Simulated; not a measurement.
SnAs: distorted cells

These are results of an electronic-structure code, DFT PBE, scalar-relativistic, plane waves, PAW, not measurements.

Plane waves to 420 eV, a k mesh through Γ of 12×12×12 on the computed 2-atom cell and Gaussian smearing (0.10 eV); no spin polarisation.

Reference cell:

```
Sn As
1.0
     0.00000    2.84050    2.84050
     2.84050    0.00000    2.84050
     2.84050    2.84050    0.00000
Sn As
1 1
Direct
  0.00000 0.00000 0.00000
  0.50000 0.50000 0.50000
```

Each variant moves atoms of this cell by the vectors given, if any (Å), and then applies a symmetric strain (tensor components, Cartesian axes). The reference cell isn't relaxed at this level. Energies are per atom at zero smearing, counted from the lowest variant. Pressure is positive in compression.

1. strain (xx yy zz yz xz xy, %) 0.53 0.11 -0.30 0.00 1.00 0.00; moves: Sn1 (-0.039, 0.000, -0.092); As2 (0.039, 0.000, 0.092)
2. strain (xx yy zz yz xz xy, %) -1.86 -1.86 -1.86 0.00 0.00 0.00
3. strain (xx yy zz yz xz xy, %) -3.71 -4.50 1.90 0.00 0.54 0.00
4. strain (xx yy zz yz xz xy, %) 1.80 1.80 1.80 1.00 1.00 1.00
5. strain (xx yy zz yz xz xy, %) 3.77 3.77 3.77 0.00 0.00 0.00
6. strain (xx yy zz yz xz xy, %) 1.05 1.05 1.05 0.00 0.00 0.00
7. strain (xx yy zz yz xz xy, %) 0.74 0.74 0.74 0.00 0.00 0.00
8. strain (xx yy zz yz xz xy, %) 0.94 0.94 0.94 -2.00 2.00 -2.00; moves: Sn1 (-0.017, 0.017, -0.017); As2 (0.017, -0.017, 0.017)

```json
{"variant": "1", "ΔE (meV/atom)": "41.9", "P (GPa)": "5.58", "largest force (eV/Å)": "0.59", "gap on mesh (eV)": "0", "space group": "Cm"}
{"variant": "2", "ΔE (meV/atom)": "74.7", "P (GPa)": "10.17", "largest force (eV/Å)": "0.00", "gap on mesh (eV)": "0", "space group": "Fm-3m"}
{"variant": "3", "ΔE (meV/atom)": "120.5", "P (GPa)": "11.90", "largest force (eV/Å)": "0.00", "gap on mesh (eV)": "0", "space group": "C2/m"}
{"variant": "4", "ΔE (meV/atom)": "?", "P (GPa)": "?", "largest force (eV/Å)": "?", "gap on mesh (eV)": "?", "space group": "?"}
{"variant": "5", "ΔE (meV/atom)": "6.6", "P (GPa)": "-2.64", "largest force (eV/Å)": "0.00", "gap on mesh (eV)": "0", "space group": "Fm-3m"}
{"variant": "6", "ΔE (meV/atom)": "1.7", "P (GPa)": "2.24", "largest force (eV/Å)": "0.00", "gap on mesh (eV)": "0", "space group": "Fm-3m"}
{"variant": "7", "ΔE (meV/atom)": "5.3", "P (GPa)": "2.95", "largest force (eV/Å)": "0.00", "gap on mesh (eV)": "0", "space group": "Fm-3m"}
{"variant": "8", "ΔE (meV/atom)": "?", "P (GPa)": "?", "largest force (eV/Å)": "?", "gap on mesh (eV)": "?", "space group": "?"}
```

Q: Give the withheld rows.

A:
```
variant  ΔE (meV/atom) P (GPa) largest force (eV/Å) gap on mesh (eV) space group
      4            0.0     0.72                  0.00                 0         R-3m
      8           17.3     2.67                  0.07                 0          R3m
```

Cost: 8 timed runs behind this (PBE single point; inputs of 2 atoms) needed 3.8 to 43 s of wall time each (median 8.4 s), on one thread (processor not recorded). Launch command: `dft run input.yaml --threads 1 --pin off --max-ram 1331MiB --backend cpu --events-out ev --progress --plain --runs-dir out`. The program was a development build.
